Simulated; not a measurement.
# TiPbO3: stress in a strained cell

TiPbO3 is deformed so: zz strain of -1 %. What stress and forces result, by LAPW, PAW and all-electron datasets made for the crystal?

Program: an electronic-structure code. Level of theory: DFT PBE, scalar-relativistic. These are calculated values, not measurements.

**1. The system as given**

The structure is tetragonal, space group P4mm (No. 99). Conventional cell: a = 3.899 Å, b = 3.899 Å, c = 4.150 Å, α = 90.00°, β = 90.00°, γ = 90.00°. Around Ti (site symmetry 4mm) lie 5 O at 1.76 to 1.98 Å. Pb (site symmetry 4mm) has 8 O at 2.52 to 2.80 Å as nearest neighbours. Around O (site symmetry 4mm) lie 1 Ti at 1.76 Å. O (site symmetry 2mm) is surrounded by 2 Ti at 1.98 Å and 2 Pb at 2.52 Å.

Coordinates:

```
Ti Pb O
1.0
     3.89920    0.00000    0.00000
     0.00000    3.89920    0.00000
     0.00000    0.00000    4.14990
Ti Pb O
1 1 3
Direct
  0.50000 0.50000 0.53820
  0.00000 0.00000 0.00000
  0.50000 0.50000 0.11300
  0.50000 0.00000 0.61500
  0.00000 0.50000 0.61500
```

Atoms are numbered in the order of the input: Ti1, Pb2, O3, O4, O5.

**2. The deformed structure**

Space group P4mm before, P4mm after.

**3. LAPW, all electrons**

input.yaml

```yaml
crystal:
  lattice:
    - [3.8992, 0.0, 0.0]
    - [0.0, 3.8992, 0.0]
    - [0.0, 0.0, 4.108401]
  atoms:
    - { symbol: Ti, position: [0.5, 0.5, 0.5382] }
    - { symbol: Pb, position: [0.0, 0.0, 0.0] }
    - { symbol: O, position: [0.5, 0.5, 0.113] }
    - { symbol: O, position: [0.5, 0.0, 0.615] }
    - { symbol: O, position: [0.0, 0.5, 0.615] }
kpoints:
  mp_grid: { grid: [9, 9, 8] }
  band_path:
    path:
      - [0.0, 0.0, 0.0]
      - [0.0, 0.5, 0.0]
      - [0.5, 0.5, 0.0]
      - [0.0, 0.0, 0.0]
      - [0.0, 0.0, 0.5]
      - [0.0, 0.5, 0.5]
      - [0.5, 0.5, 0.5]
      - [0.0, 0.0, 0.5]
      - [0.0, 0.5, 0.0]
    npoints: 5
scf:
  occupations: { method: fermi_dirac, width: 0.03 }
hamiltonian:
  xc: pbe
  pseudopotentials: { kind: all_electron, lapw: { basis_error: 0.0005 } }
output:
  forces: true
  stress: true
  eigenvalues: true
```

Launch:

```console
> dft run input.yaml --threads 2 --pin off --max-ram 8192MiB --backend cpu --events-out ev --progress --plain --runs-dir out
```

Output:

```text
LAPW: plane waves up to 11.989 Å⁻¹, error target 5.0e-4 eV per atom; small_component_spin mean_spin; O in spheres of 0.815 Å, 8 of its electrons in bands, Dirac shells []; Ti in spheres of 0.932 Å, 20 of its electrons in bands, Dirac shells []; Pb in spheres of 1.059 Å, 52 of its electrons in bands, Dirac shells []
Engine: dft
Pseudopotentials: kind: all_electron
Pseudopotential: Ti, LAPW, valence charge 20, Koelling and Harmon's equation, gaussian nucleus
Pseudopotential: Pb, LAPW, valence charge 52, Koelling and Harmon's equation, gaussian nucleus
Pseudopotential: O, LAPW, valence charge 8, Koelling and Harmon's equation, gaussian nucleus
Functional definition: PBE
  parameter kappa = 0.804
  parameter beta = 0.06672455060314922
  exchange = pbe_x(kappa = kappa, mu = beta*pi^2/3)
  correlation = pbe_c(beta = beta)
Crystal: 5 atoms, lattice volume = 62.463 Å³
Basis set: ecut = 547.6650572996127 eV, 1815 PW (Γ), exchange–correlation at level 2
Bands: 58, of which v1, the nominal top of the filled ones, is band 48 counted from 1 (47 counted from 0)
Symmetry: 8 space group operations
Space group: P4mm (ITA 99), of the structure as read, at distance tolerance 4.0e-5 Å
k-points: 75 of 648 (time reversal used)
Non-local potential: Ti, projectors of the file, none
Non-local potential: Pb, projectors of the file, none
Non-local potential: O, projectors of the file, none
Initial density: superposition of atomic densities (chi_scale 0.1, normalization cell, long waves kept (reshape's long-wave potential 0.00 eV rms))
Initial wavefunctions: plane waves of lowest kinetic energy (no species holds an atomic orbital)
Functional: x = pbe(κ = 0.804, μ = 0.2195149727645171), c = pbe(β = 0.06672455060314922)
iter 1 solved again at ethr=1.80e-2 eV; its pass at ethr=1.00e-1 eV (dr2=1.73e1 eV) is discarded
SCF iter   1: F=—  HF=-597455.750506 eV  |F-HF|=—  |Δ(HF+E_count)|=         —  Δρ=1.54e-1  dr2=1.73e1  ethr=1.80e-2  ⟨swp⟩=2.0  Hψ=27018  notcnv=0
preconditioner: auto → Resta (q_TF=auto, 2.931 Å⁻¹)  ε∞=4.0  [insulator: Δε(μ)=3.876 eV  Ē_g=16.325 eV  σ=0.030 eV  W_gap=1.00  n_scr=26 (ndim 8)  ℏωp=28.2 eV  f_vac=0.004  D(μ)=0.00/eV (n_scr^D=0)  ε∞_Penn≈4.0]
SCF iter   2: F=—  HF=-597451.040446 eV  |F-HF|=—  |Δ(HF+E_count)|=    4.71e0  Δρ=8.88e-2  dr2=7.48e0  ethr=1.80e-2  ⟨swp⟩=3.0  Hψ=12545  notcnv=0
SCF iter   3: F=—  HF=-597449.591953 eV  |F-HF|=—  |Δ(HF+E_count)|=    1.45e0  Δρ=4.92e-2  dr2=1.95e0  ethr=7.79e-3  ⟨swp⟩=3.0  Hψ=12348  notcnv=0
SCF iter   4: F=—  HF=-597449.168708 eV  |F-HF|=—  |Δ(HF+E_count)|=         —  Δρ=1.90e-2  dr2=3.44e-1  ethr=2.03e-3  ⟨swp⟩=2.0  Hψ=12972  notcnv=0
the basis was enlarged: its passes take 483.3 KiB over the memory plan, 2 of 2 planned eigensolver slots
SCF iter   5: F=—  HF=-597449.128930 eV  |F-HF|=—  |Δ(HF+E_count)|=   3.98e-2  Δρ=1.07e-2  dr2=9.59e-2  ethr=3.58e-4  ⟨swp⟩=3.0  Hψ=13729  notcnv=0
SCF iter   6: F=—  HF=-597449.105091 eV  |F-HF|=—  |Δ(HF+E_count)|=   2.38e-2  Δρ=5.98e-3  dr2=2.87e-2  ethr=9.99e-5  ⟨swp⟩=2.0  Hψ=13483  notcnv=0
iter 7 solved again at ethr=9.02e-7 eV; its pass at ethr=2.99e-5 eV (dr2=8.66e-4 eV) is discarded
SCF iter   7: F=—  HF=-597449.098859 eV  |F-HF|=—  |Δ(HF+E_count)|=   6.23e-3  Δρ=1.04e-3  dr2=8.67e-4  ethr=9.02e-7  ⟨swp⟩=2.0  Hψ=22252  notcnv=0
SCF iter   8: F=—  HF=-597449.098883 eV  |F-HF|=—  |Δ(HF+E_count)|=   2.39e-5  Δρ=6.10e-4  dr2=3.15e-4  ethr=9.02e-7  ⟨swp⟩=2.2  Hψ=12764  notcnv=0
SCF iter   9: F=—  HF=-597449.098814 eV  |F-HF|=—  |Δ(HF+E_count)|=   6.82e-5  Δρ=3.49e-4  dr2=9.99e-5  ethr=3.28e-7  ⟨swp⟩=2.0  Hψ=12750  notcnv=0
SCF iter  10: F=—  HF=-597449.098793 eV  |F-HF|=—  |Δ(HF+E_count)|=   2.17e-5  Δρ=1.09e-4  dr2=1.03e-5  ethr=1.04e-7  ⟨swp⟩=2.0  Hψ=12750  notcnv=0
SCF iter  11: F=-597449.098791 eV  HF=-597449.098791 eV  |F-HF|=5.37e-8  |Δ(HF+E_count)|=   1.70e-6  Δρ=9.40e-6  dr2=7.13e-8  ethr=1.07e-8  ⟨swp⟩=2.8  Hψ=12819  notcnv=0
SCF 1 converged in 11 iterations: F = -597449.098791 eV  dr2 = 7.13e-8
NSCF: frozen V_eff on 41 k-points
SCF converged after 11 iterations
Free energy (F): -597449.098791 eV
Harris-Foulkes:  -597449.098791 eV  (|F-HF|=5.37e-8)
Internal energy: -597449.098791 eV  (E = F + TS)
E sigma→0 (E₀):  -597449.098791 eV
Fermi energy:    13.826575 eV
--- Per-component energies (eV) ---
  E_band       = -16435.489631
  E_kinetic    = 684576.125062
  E_xc         = -12428.181461
  E_electrostatic = -1269597.042391  (all electrons and nuclei)
  E_smearing   = -0.000000  (= −TS)
  E_closure    = 0.000000  (closes the sum)
  E_atoms      = -597412.374912  (free atoms, spherical and without spin; not in F)
  Σ components = -597449.098791   (vs F -597449.098791, Δ=0.00e0)
  Basis errors (estimates in eV, not in F): energy 2.9e-4 per atom: plane waves 2.6e-4 (1.5e-4 summed), levels above the bands 2.8e-160, relativity 9.0e-8, radial functions 2.8e-5, core shells 3.5e-7; eigenvalues (radial functions only) 6.5e-6; not estimated: angular momenta, meshes, grids; target (lapw.basis_error) 5.0e-4; muffin-tin radii O 0.815 Å, Ti 0.932 Å, Pb 1.059 Å
--- Forces (eV/Å), atoms counted from 1 ---
  atom   1  Ti     0.00000000     0.00000000     0.44127888
  atom   2  Pb     0.00000000    -0.00000000     0.14787119
  atom   3  O     -0.00000000    -0.00000000    -0.64573717
  atom   4  O      0.00000000     0.00000000     0.02830220
  atom   5  O     -0.00000000    -0.00000000     0.02830220
  max |Σ_I F_I| component: 1.73e-5 eV/Å
--- Stress (GPa, compression-positive) ---
        6.046962      -0.000000       0.000000
       -0.000000       6.046962      -0.000000
        0.000000      -0.000000       9.325787
  P = ⅓ Tr σ = 7.1399 GPa (71.399 kbar)
--- Band table (eV; the first three rows and the last of 75) ---
  k-point 0: bands = ["-626.0939", "-626.0939", "-626.0886", "-518.3221", "-491.7696", "-491.6279", "-491.6279", "-425.5646", "-425.5646", "-425.5368", "-382.7367", "-382.7362", "-382.7328", "-382.7316", "-382.7316", "-125.1415", "-114.1564", "-114.1564", "-114.1523", "-114.1521", "-114.1519", "-114.1518", "-114.1518", "-66.9979", "-66.9979", "-66.9973", "-43.6963", "-20.1025", "-19.9472", "-19.9472", "-5.1702", "-4.1321", "-3.9331", "-2.5265", "-2.5265", "-2.4963", "-2.4315", "-2.2873", "6.9137", "8.9953", "8.9953", "9.4974", "10.6744", "10.6744", "11.1323", "11.1681", "11.5940", "11.5940", "14.7819", "15.8632", "15.8632", "17.2074", "17.6311", "19.3910", "20.7498", "20.7498", "22.7503", "23.6723"]
  k-point 1: bands = ["-626.0939", "-626.0939", "-626.0886", "-518.3221", "-491.7696", "-491.6279", "-491.6279", "-425.5646", "-425.5646", "-425.5368", "-382.7367", "-382.7362", "-382.7328", "-382.7316", "-382.7316", "-125.1415", "-114.1564", "-114.1564", "-114.1523", "-114.1521", "-114.1519", "-114.1518", "-114.1518", "-66.9979", "-66.9979", "-66.9973", "-43.6962", "-20.1082", "-19.9470", "-19.9470", "-5.1181", "-4.1183", "-3.9181", "-2.5306", "-2.5306", "-2.4959", "-2.4279", "-2.3044", "6.6487", "9.0053", "9.0053", "9.6791", "10.6183", "10.6183", "11.0768", "11.1079", "11.6242", "11.6242", "14.7817", "15.9902", "15.9902", "17.2094", "17.9375", "18.7804", "20.5942", "20.5942", "22.9381", "24.0489"]
  k-point 2: bands = ["-626.0939", "-626.0939", "-626.0886", "-518.3221", "-491.7696", "-491.6279", "-491.6279", "-425.5646", "-425.5646", "-425.5368", "-382.7367", "-382.7362", "-382.7328", "-382.7316", "-382.7316", "-125.1415", "-114.1564", "-114.1564", "-114.1523", "-114.1521", "-114.1519", "-114.1518", "-114.1518", "-66.9979", "-66.9979", "-66.9974", "-43.6960", "-20.1219", "-19.9466", "-19.9466", "-4.9879", "-4.0839", "-3.8835", "-2.5404", "-2.5404", "-2.4951", "-2.4193", "-2.3467", "6.1611", "9.0229", "9.0229", "9.5415", "10.5122", "10.5122", "11.0504", "11.4264", "11.6827", "11.6827", "14.7814", "16.2996", "16.2996", "17.2137", "17.5037", "18.6517", "20.2323", "20.2323", "23.4333", "24.6872"]
  k-point 74: bands = ["-626.0939", "-626.0939", "-626.0886", "-518.3221", "-491.7696", "-491.6279", "-491.6279", "-425.5646", "-425.5646", "-425.5368", "-382.7367", "-382.7362", "-382.7328", "-382.7316", "-382.7316", "-125.1415", "-114.1564", "-114.1564", "-114.1523", "-114.1521", "-114.1519", "-114.1518", "-114.1518", "-66.9982", "-66.9982", "-66.9974", "-43.6927", "-20.1340", "-20.0098", "-20.0098", "-4.0715", "-4.0503", "-3.8723", "-2.4666", "-2.4603", "-2.2434", "-2.1084", "-2.0989", "6.0385", "7.6408", "7.7196", "8.0841", "8.7960", "8.8912", "9.0839", "12.1962", "12.2161", "12.3712", "16.4991", "16.5256", "16.7113", "19.4817", "19.6603", "19.7419", "19.9049", "20.1847", "24.0611", "24.1190"]
```

Run time: 2.4 min. Hardware: 2 threads of Intel Xeon Platinum 8488C (Sapphire Rapids), shared host; peak memory 1.1 GiB.


**4. PAW with frozen cores**

input.yaml

```yaml
crystal:
  lattice:
    - [3.8992, 0.0, 0.0]
    - [0.0, 3.8992, 0.0]
    - [0.0, 0.0, 4.108401]
  atoms:
    - { symbol: Ti, position: [0.5, 0.5, 0.5382] }
    - { symbol: Pb, position: [0.0, 0.0, 0.0] }
    - { symbol: O, position: [0.5, 0.5, 0.113] }
    - { symbol: O, position: [0.5, 0.0, 0.615] }
    - { symbol: O, position: [0.0, 0.5, 0.615] }
kpoints:
  mp_grid: { grid: [9, 9, 8] }
scf:
  occupations: { method: fermi_dirac, width: 0.03 }
hamiltonian:
  xc: pbe
  pseudopotentials: { kind: paw }
output:
  forces: true
  stress: true
  eigenvalues: true
  efg: { contact_densities: true }
```

Launch:

```console
> dft run input.yaml --threads 2 --pin off --max-ram 8192MiB --backend cpu --events-out ev --progress --plain --runs-dir out
```

Output:

```text
Pb: output.efg is read without spin–orbit coupling, which moves field gradients at and beside such atoms by some per cent and up to a factor of two; PAW files take it under magnetization.noncollinear and magnetization.spin_orbit
[... 1 set-up line as earlier in the session ...]
Pseudopotentials: kind: paw
Pseudopotential: Ti, paw, valence charge 12, recommended cutoff 420 eV (normal)
Pseudopotential: Pb, paw, valence charge 14, recommended cutoff 420 eV (normal)
Pseudopotential: O, paw, valence charge 6, recommended cutoff 420 eV (normal)
[... 5 set-up lines as earlier in the session ...]
Crystal: 5 atoms, lattice volume = 62.463 Å³
Basis set: ecut = 420 eV, 1245 PW (Γ), exchange–correlation on 54×54×60 points (8 copies of the dense FFT grid, shifted against one another)
Bands: 27, of which v1, the nominal top of the filled ones, is band 22 counted from 1 (21 counted from 0)
[... 2 set-up lines as earlier in the session ...]
k-points: 75 of 648 (time reversal used)
Non-local potential: Ti, projectors of the file, l = 0: 3, l = 1: 2, l = 2: 3, l = 3: 1
Non-local potential: Pb, projectors of the file, l = 0: 2, l = 1: 2, l = 2: 2, l = 3: 2
Non-local potential: O, projectors of the file, l = 0: 2, l = 1: 2, l = 2: 1
PAW form: soft (Blöchl's): semilocal exchange-correlation on the pseudo side does not see the compensation charge
PAW one-centre angular grid: Ti, 590 points (default); XC on 64 Gauss nodes
PAW one-centre angular grid: Pb, 590 points (default); XC on 64 Gauss nodes
PAW one-centre angular grid: O, 110 points (default); XC on 64 Gauss nodes
Initial density: superposition of atomic densities (neutral atoms: chi_scale 0, normalization atom), corrected by the library's trained network
Initial wavefunctions: pseudopotential atomic-orbital guess
[... 1 set-up line as earlier in the session ...]
SCF iter   1: F=—  HF=-16112.417245 eV  |F-HF|=—  |Δ(HF+E_count)|=         —  Δρ=1.77e-3  dr2=1.13e-3  ethr=1.77e-3  ⟨swp⟩=6.7  Hψ=9809  notcnv=0
preconditioner: auto → Resta (q_TF=auto, 2.574 Å⁻¹)  ε∞=5.8  [insulator: Δε(μ)=1.898 eV  Ē_g=12.801 eV  σ=0.030 eV  W_gap=1.00  n_scr=18 (ndim 8)  ℏωp=28.2 eV  f_vac=0.000  D(μ)=0.00/eV (n_scr^D=0)  ε∞_Penn≈5.8]
SCF iter   2: F=—  HF=-16112.417530 eV  |F-HF|=—  |Δ(HF+E_count)|=   2.85e-4  Δρ=7.94e-4  dr2=1.72e-4  ethr=2.56e-6  ⟨swp⟩=2.0  Hψ=3397  notcnv=0  defer=17
SCF iter   3: F=—  HF=-16112.417755 eV  |F-HF|=—  |Δ(HF+E_count)|=   2.25e-4  Δρ=2.36e-4  dr2=2.52e-5  ethr=3.91e-7  ⟨swp⟩=2.1  Hψ=2705  notcnv=0
automatic band count: iteration 3 solves 26 bands in place of 27: the levels show a gap, and the empty bands left out lie too high to hold charge; the band table lists the bands solved (type scf.n_extra_bands for more)
SCF iter   4: F=—  HF=-16112.417745 eV  |F-HF|=—  |Δ(HF+E_count)|=   9.32e-6  Δρ=4.25e-5  dr2=1.11e-6  ethr=5.72e-8  ⟨swp⟩=3.0  Hψ=3747  notcnv=0
iter 5 did not close the SCF: its close was put off for the readings that it lacked (scf_convergence_deferred on its scf_iter line)
SCF iter   5: F=-16112.417746 eV  HF=-16112.417746 eV  |F-HF|=2.55e-11  |Δ(HF+E_count)|=   2.59e-7  Δρ=9.75e-6  dr2=6.24e-8  ethr=2.53e-9  ⟨swp⟩=2.1  Hψ=2825  notcnv=0
SCF iter   6: F=-16112.417746 eV  HF=-16112.417746 eV  |F-HF|=2.27e-10  |Δ(HF+E_count)|=   1.64e-8  Δρ=3.45e-6  dr2=8.04e-9  ethr=1.42e-10  ⟨swp⟩=3.7  Hψ=8561  notcnv=0
SCF 1 converged in 6 iterations: F = -16112.417746 eV  dr2 = 8.04e-9
SCF converged after 6 iterations
Free energy (F): -16112.417746 eV
Harris-Foulkes:  -16112.417746 eV  (|F-HF|=2.27e-10)
Internal energy: -16112.417746 eV  (E = F + TS)
E sigma→0 (E₀):  -16112.417746 eV
Fermi energy:    11.409437 eV
--- Per-component energies (eV) ---
  E_band       = -167.487702
  E_kinetic    = 1087.981302
  E_local      = -2668.518532  (includes V_loc(G=0)·N_el)
  E_nonlocal   = 497.548666
  E_hartree    = 1030.038647
  E_xc         = -543.223974
  E_vxc        = -541.386196  (∫ρ·V_xc dr)
  E_paw        = -11921.689594  (= ΣΔE_a)
  E_vpaw       = -603.198190  (= ΣTr[D̂ρ^β])
  E_aug_tail   = 0.007530  (compensation charges beyond the density's cutoff)
  E_ewald      = -3594.561790
  E_smearing   = -0.000000  (= −TS)
  E_closure    = -0.000000  (closes the sum)
  Σ components = -16112.417746   (vs F -16112.417746, Δ=0.00e0)
--- Forces (eV/Å), atoms counted from 1 ---
  atom   1  Ti     0.00000000     0.00000000     0.45484938
  atom   2  Pb     0.00000000     0.00000000     0.14650067
  atom   3  O     -0.00000000     0.00000000    -0.65860821
  atom   4  O      0.00000000    -0.00000000     0.02861568
  atom   5  O      0.00000000    -0.00000000     0.02861568
  max |Σ_I F_I| component: 2.68e-5 eV/Å
--- Stress (GPa, compression-positive) ---
        6.043073      -0.000000       0.000000
       -0.000000       6.043073      -0.000000
        0.000000      -0.000000       9.410486
  P = ⅓ Tr σ = 7.1655 GPa (71.655 kbar)
--- PAW observables at the nuclei: V_zz in 10²¹ V/m², potentials from the cell's mean, atoms counted from 1 ---
  atom   1  Ti V_zz =    +0.831322   η = 0.0000   by run symmetry: allowed
            electrostatic potential = -2530.865632 V   contact ρ = 56792.613636 e/Å³
  atom   2  Pb V_zz =    -4.796822   η = 0.0000   by run symmetry: allowed
            electrostatic potential = -17481.056740 V   contact ρ = 16532827.100096 e/Å³
  atom   3  O  V_zz =    -0.971565   η = 0.0000   by run symmetry: allowed
            electrostatic potential = -628.105164 V   contact ρ = 2159.144195 e/Å³
  atom   4  O  V_zz =    -1.245164   η = 0.9677   by run symmetry: allowed
            electrostatic potential = -628.154263 V   contact ρ = 2157.983853 e/Å³
  atom   5  O  V_zz =    -1.245164   η = 0.9677   by run symmetry: allowed
            electrostatic potential = -628.154263 V   contact ρ = 2157.983853 e/Å³
--- Band table (eV; the first three rows and the last of 75) ---
  k-point 0: bands = ["-46.1117", "-22.5170", "-22.3603", "-22.3603", "-7.5910", "-6.5504", "-6.3516", "-4.9391", "-4.9391", "-4.9089", "-4.8447", "-4.7007", "4.4938", "6.5765", "6.5765", "7.0795", "8.2551", "8.2551", "8.7125", "8.7504", "9.1744", "9.1744", "12.3674", "13.4470", "13.4470", "14.7915"]
  k-point 1: bands = ["-46.1116", "-22.5226", "-22.3601", "-22.3601", "-7.5389", "-6.5366", "-6.3366", "-4.9432", "-4.9432", "-4.9085", "-4.8411", "-4.7177", "4.2290", "6.5867", "6.5867", "7.2615", "8.1991", "8.1991", "8.6586", "8.6885", "9.2047", "9.2047", "12.3673", "13.5737", "13.5737", "14.7935"]
  k-point 2: bands = ["-46.1114", "-22.5361", "-22.3596", "-22.3596", "-7.4087", "-6.5023", "-6.3019", "-4.9530", "-4.9530", "-4.9077", "-4.8325", "-4.7599", "3.7417", "6.6042", "6.6042", "7.1244", "8.0929", "8.0929", "8.6309", "9.0071", "9.2631", "9.2631", "12.3669", "13.8822", "13.8822", "14.7978"]
  k-point 74: bands = ["-46.1085", "-22.5479", "-22.4220", "-22.4220", "-6.4897", "-6.4685", "-6.2899", "-4.8793", "-4.8727", "-4.6568", "-4.5222", "-4.5126", "3.6191", "5.2219", "5.3008", "5.6680", "6.3766", "6.4724", "6.6657", "9.7758", "9.7961", "9.9504", "14.0798", "14.1063", "14.2916", "17.0636"]
```

Wall time 6 s (2 threads of Intel Xeon Platinum 8488C (Sapphire Rapids), shared host); peak memory 0.54 GiB.

This run gives: pressure 7.17 GPa; gap on the k mesh 1.90 eV; largest force 0.659 eV/Å; Vzz Ti1 0.83 (η = 0.00), Pb2 -4.80 (η = 0.00), O3 -0.97 (η = 0.00), O4 -1.25 (η = 0.97) (10²¹ V/m²).

[end of part 1 of 2]
